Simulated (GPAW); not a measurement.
# Mo2C: band structure with PBEsol+U

Mo2C:

```
CELL_PARAMETERS angstrom
3.05605 0.00000 0.00000
-1.52802 2.64662 0.00000
0.00000 0.00000 4.63896
ATOMIC_POSITIONS crystal
Mo 0.66667 0.33333 0.75023
Mo 0.33333 0.66667 0.24977
C 0.00000 0.00000 0.50000
```

The cell comes from a database or a generator and needn't be the stable form of this composition.

- Program: GPAW 26.7.0
- Task: band structure
- Functional: PBEsol
- Potentials or basis: PAW data sets generated in the run's folder for this functional
- Cutoff: 800 eV
- Basis: pw
- k mesh: 7 × 7 × 4
- Occupations: fermi-dirac, width 0.05 eV
- Spin: no spin polarisation
- Hubbard terms: Mo d U = 8 eV
- Maxiter: 150
- Band path: GMKGALHA,LM,KH
- Band points: 60

| Property | Result |
| --- | --- |
| Pressure | 24.1 GPa |
| Largest force | 0.731 eV/Å |
| Band gap along the path | none (metal or under the smearing width) |

Forces on the atoms (eV/Å):
```
Mo   0.000  0.000 -0.731
Mo   0.000  0.000  0.731
C    0.000  0.000  0.000
```

Stress tensor (GPa, compression positive):
```
27.40  0.00  0.00
 0.00 27.40  0.00
 0.00  0.00 17.52
```

Levels at the corners of the path, in eV from the Fermi level:
```csv
point,band 14,band 15,band 16,band 17,band 18,band 19
Γ,-4.58,-2.77,0.56,0.57,0.62,0.62
M,-2.73,-1.67,-1.61,1.65,3.45,3.96
K,-3.62,-3.62,0.37,2.02,2.02,3.34
Γ,-4.58,-2.77,0.56,0.57,0.62,0.62
A,-3.13,-1.00,-0.46,-0.06,-0.06,0.83
L,-2.81,-2.46,-2.18,1.84,3.50,4.16
H,-2.39,-2.39,-0.60,2.39,2.39,4.18
A,-3.13,-1.00,-0.46,-0.06,-0.06,0.83
L,-2.81,-2.46,-2.18,1.84,3.50,4.16
M,-2.73,-1.67,-1.61,1.65,3.45,3.96
K,-3.62,-3.62,0.37,2.02,2.02,3.34
H,-2.39,-2.39,-0.60,2.39,2.39,4.18
```

Wall time 110 s on 1 thread of Arm Neoverse V1, with other jobs on the host, peak memory 0.32 GiB.

Caveat: U without spin polarisation on a metal has little footing; the U is typed as a test and isn't derived for this compound.
